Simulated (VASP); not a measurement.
# TiS (P-6m2) in VASP: settings compared

The runs below take TiS through single point, with PBE, PBEsol.

All numbers are computed with VASP 6.6.1; they aren't measurements. Logs are shortened: lines on timing, memory, paths and dates and some standing lists are left out, and cuts for length are marked.

### 1 The crystal as given

The structure is hexagonal, space group P-6m2 (No. 187). The conventional cell has a = 3.267 Å, b = 3.267 Å, c = 3.217 Å, α = 90.00°, β = 90.00°, γ = 120.00°. Ti (site symmetry -6m2) is surrounded by 6 S at 2.48 Å. S (site symmetry -6m2) is surrounded by 6 Ti at 2.48 Å.

The cell comes from a database or a generator and needn't be the stable form of this composition.

### 2 Single point, PBE

The input, INCAR:

```
  ALGO = Normal
  EDIFF = 1E-7
  ENCUT = 500
  GGA = PE
  ISIF = 2
  ISMEAR = 0
  LASPH = True
  LCHARG = True
  LELF = True
  LREAL = False
  LVHAR = True
  LWAVE = False
  NBANDS = 16
  NELM = 60
  PREC = Accurate
  SIGMA = 0.02
```

The input, KPOINTS:

```
k-points
0
Gamma
  5 5 4
```

The input, POSCAR:

```
TiS
1.0
    3.2671707815      0.0000000000      0.0000000000
   -1.6335853908      2.8294528953      0.0000000000
    0.0000000000      0.0000000000      3.2170621100
Ti S
1 1
Direct
    0.6666666667      0.3333333333      0.0000000000
    0.0000000000      0.0000000000      0.5000000000
```

Potentials or basis: VASP PAW PBE potentials, release 64 (Ti_sv_GW, S_GW).

Run with:

```sh
cat potpaw_PBE.64/Ti_sv_GW/POTCAR potpaw_PBE.64/S_GW/POTCAR > POTCAR
mpirun -np 1 vasp_std > vasp.out
```

OUTCAR:

```text
EDIFF = 1E-7
   ENCUT = 500
   GGA = PE
   ISIF = 2
   ISMEAR = 0
   LASPH = True
   LREAL = False
   NELM = 60
   PREC = Accurate

 ion  position               nearest neighbor table
   1  0.667  0.333  0.000-   2 2.48   2 2.48   2 2.48   2 2.48   2 2.48   2 2.48
   2  0.000  0.000  0.500-   1 2.48   1 2.48   1 2.48   1 2.48   1 2.48   1 2.48

  LATTYP: Found a hexagonal cell.
 ALAT       =     3.2671707815
 C/A-ratio  =     0.9846629776

  Lattice vectors:

 A1 = (   3.2671707815,   0.0000000000,   0.0000000000)
 A2 = (  -1.6335853908,   2.8294528953,   0.0000000000)
 A3 = (   0.0000000000,   0.0000000000,   3.2170621100)

Analysis of symmetry for initial positions (statically):
=====================================================================
 Subroutine PRICEL returns:
 Original cell was already a primitive cell.

 Routine SETGRP: Setting up the symmetry group for a
 hexagonal supercell.

 Subroutine GETGRP returns: Found 12 space group operations
 (whereof 12 operations were pure point group operations)
 out of a pool of 24 trial point group operations.

The static configuration has the point symmetry D_3h.

Analysis of symmetry for dynamics (positions and initial velocities):
=====================================================================
 Subroutine PRICEL returns:
 Original cell was already a primitive cell.

 Routine SETGRP: Setting up the symmetry group for a
 hexagonal supercell.

 Subroutine GETGRP returns: Found 12 space group operations
 (whereof 12 operations were pure point group operations)
 out of a pool of 24 trial point group operations.

The dynamic configuration has the point symmetry D_3h.

 Subroutine INISYM returns: Found 12 space group operations
 (whereof 12 operations are pure point group operations),
 and found     1 'primitive' translations

----------------------------------------------------------------------------------------

                                     Primitive cell

  volume of cell :      29.7395

  direct lattice vectors                    reciprocal lattice vectors
     3.267170781  0.000000000  0.000000000     0.306075215  0.176712608  0.000000000
    -1.633585391  2.829452895  0.000000000     0.000000000  0.353425216  0.000000000
     0.000000000  0.000000000  3.217062110     0.000000000  0.000000000  0.310842615

  length of vectors
     3.267170781  3.267170782  3.217062110     0.353425216  0.353425216  0.310842615

[... 70 lines left out ...]
   EDIFF  = 0.1E-06   stopping-criterion for ELM
   LREAL  =      F    real-space projection
   EDIFFG = 0.1E-05   stopping-criterion for IOM
   NSW    =      0    number of steps for IOM
   IBRION =     -1    ionic relax: 0-MD 1-quasi-New 2-CG
   NFREE  =      0    steps in history (QN), initial steepest desc. (CG)
   ISIF   =      2    stress and relaxation
   ISYM   =      2    0-nonsym 1-usesym 2-fastsym
   POTIM  = 0.5000    time-step for ionic-motion
   TEBEG  =    0.0;   TEEND  =   0.0 temperature during run
   PSTRESS=    0.0 pullay stress
   NELECT =      18.0000    total number of electrons
   NUPDOWN=      -1.0000    fix difference up-down
   EMIN   =  10.00;   EMAX   =-10.00  energy-range for DOS
   EFERMI =   0.00;   METHOD = LEGACY
   ISMEAR =     0;   SIGMA  =   0.02  broadening in eV -4-tet -1-fermi 0-gaus
   EFERMI_NEDOS =   21; number of points for ismear=-14 and -15
   IALGO  =     38    algorithm
   IMIX   =      4    mixing-type and parameters
     AMIX     =   0.40;   BMIX     =  1.00
     AMIX_MAG =   1.60;   BMIX_MAG =  1.00
  volume/ion in A,a.u.               =      14.87       100.35
  Fermi-wavevector in a.u.,A,eV,Ry     =   1.384802  2.616897 26.091582  1.917677
  Thomas-Fermi vector in A             =   2.509272
   LORBIT       =      0    0 simple, 1 ext, 2 COOP (PROOUT), +10 PAW based schemes
   GGA     = PE    functional components
   LHFCALC =     F    Hartree Fock is set to
   AEXX    =    0.0000 exact exchange contribution
   IVDW    =     0    specifies the selected vdW correction
   LEPSILON=     F    determine dielectric tensor
   LRPA    =     F    only Hartree local field effects (RPA)
 non-spin polarized calculation
 Gauss-broadening in eV      SIGMA  =   0.02
  energy-cutoff  :      500.00
  volume of cell :       29.74
 maximum number of plane-waves:       772
 NGX is ok and might be reduce to    24
   NGX = 11   NGY = 11   NGZ = 11

 number of electron      17.9999996 magnetization

 Free energy of the ion-electron system (eV)
  ---------------------------------------------------
  ext. energy  EPLUGINS =         0.00000000
  ---------------------------------------------------
  free energy    TOTEN  =       -17.11974584 eV

  energy without entropy =      -17.11946839  energy(sigma->0) =      -17.11960712

 E-fermi :   9.9745     XC(G=0): -11.7626

 val. band max:        9.7623152080   @ k =   0.0000   0.0000   0.5000
 cond. band min:       9.9758941915   @ k =   0.0000   0.0000   0.2500
 fundamental gap:      0.2135789835
 Fermi energy:         9.9745335612

 k-point     1 :       0.0000    0.0000    0.0000
  band No.  band energies     occupation
      1     -47.4251      2.00000
      2     -23.7464      2.00000
      3     -23.5692      2.00000
      4     -23.5692      2.00000
      5      -5.9436      2.00000
      6       6.6611      2.00000
[... 262 lines left out ...]
      3     -23.7185      2.00000
      4     -23.6365      2.00000
      5      -3.6666      2.00000
      6       3.5012      2.00000
[... 8 lines left out ...]
     15      15.4474      0.00000
     16      17.4818      0.00000

------------------------ aborting loop because EDIFF is reached ----------------------------------------

  FORCE on cell =-STRESS in cart. coord.  units (eV):
  Direction    XX          YY          ZZ          XY          YZ          ZX
  --------------------------------------------------------------------------------------
  -------------------------------------------------------------------------------------
  Total        0.0066738      0.0066738     -0.0784052     -0.0000000     -0.0000000      0.0000000
  in kB        0.3595408      0.3595408     -4.2239796     -0.0000000     -0.0000000      0.0000000
  external PRESSURE =      -1.1682994 kB  Pullay stress =       0.0000000 kB

 VOLUME and BASIS-vectors are now :
 -----------------------------------------------------------------------------
  energy-cutoff  :      500.00
  volume of cell :       29.74
      direct lattice vectors                 reciprocal lattice vectors
     3.267170781  0.000000000  0.000000000     0.306075215  0.176712608  0.000000000
    -1.633585391  2.829452895  0.000000000     0.000000000  0.353425216  0.000000000
     0.000000000  0.000000000  3.217062110     0.000000000  0.000000000  0.310842615

 POSITION                                       TOTAL-FORCE (eV/Angst)
 -----------------------------------------------------------------------------------
      1.63359      0.94315      0.00000        -0.000000      0.000000      0.000000
      0.00000      0.00000      1.60853         0.000000      0.000000      0.000000
 -----------------------------------------------------------------------------------
    total drift:                               -0.000000      0.000000      0.000000

  FREE ENERGIE OF THE ION-ELECTRON SYSTEM (eV)
  ---------------------------------------------------
  free  energy   TOTEN  =       -17.1197458437 eV

  energy  without entropy=      -17.1194683871  energy(sigma->0) =      -17.11960712
```

It took 5.8 s on 1 thread of Intel Xeon 6975P-C (Granite Rapids), shared host; peak memory 0.14 GiB.

What came out:

- Free energy: -17.1197 eV
- Pressure: -0.1 GPa
- Band gap on the k mesh: none (metal or under the smearing width)

Caveat: the k mesh is coarse (spacing up to 0.49 Å⁻¹), so the values aren't converged.

(Part 1 of 2 ends here.)
